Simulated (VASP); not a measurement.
The system is LaAlGe.

```
La Al Ge
1.0
    -2.16800    2.16800    7.41400
     2.16800   -2.16800    7.41400
     2.16800    2.16800   -7.41400
La Al Ge
2 2 2
Direct
  0.00000 0.00000 0.00000
  0.75000 0.25000 0.50000
  0.58230 0.58230 0.00000
  0.33230 0.83230 0.50000
  0.41600 0.41600 0.00000
  0.16600 0.66600 0.50000
```

- Program: VASP 6.6.1
- Task: relaxation of cell and atoms
- Functional: PBEsol
- Potentials or basis: VASP PAW PBE potentials, release 64 (La, Al, Ge_d)
- Cutoff: 600 eV
- k mesh: 12 × 12 × 12
- Occupations: methfessel-paxton, width 0.1 eV
- Spin: no spin polarisation

At the start: pressure -1.4 GPa; volume 23.23 Å³/atom.

**Question.** Where does the relaxation end?

**Answer.** Over 8 steps the energy falls by 2.3 meV/atom and the volume is 22.80 Å³/atom (-1.8 %); space group I4_1md (No. 109, to 0.05 Å).

Step by step:
```tsv
step	energy change (eV)	largest force (eV/Å)	pressure (GPa)	volume (Å³)
1	0.0000	0.0807	-1.44	139.39
2	-0.0077	0.0632	1.01	135.22
3	-0.0125	0.0692	0.03	136.78
4	-0.0131	0.0439	0.02	136.77
5	-0.0133	0.0386	0.02	136.76
6	-0.0133	0.0440	0.02	136.76
7	-0.0135	0.0119	-0.01	136.81
8	-0.0135	0.0058	-0.01	136.82
```

Final structure:
```
La Al Ge
1.0
    -2.15520    2.15520    7.36406
     2.15520   -2.15520    7.36406
     2.15520    2.15520   -7.36406
La Al Ge
2 2 2
Direct
  0.99924 0.99924 0.00000
  0.74924 0.24924 0.50000
  0.58289 0.58289 0.00000
  0.33289 0.83289 0.50000
  0.41617 0.41617 0.00000
  0.16617 0.66617 0.50000
```

Caveat: the PAW data sets were made with another functional, which shifts forces and pressure a little.

Cost: the PBEsol cell relaxation behind this (6 atoms in its input) needed 50 min of wall time on 2 MPI ranks of Intel Xeon 6975P-C (Granite Rapids). The command was `mpirun -np 2 vasp_std > vasp.out`. The host was shared with other jobs.
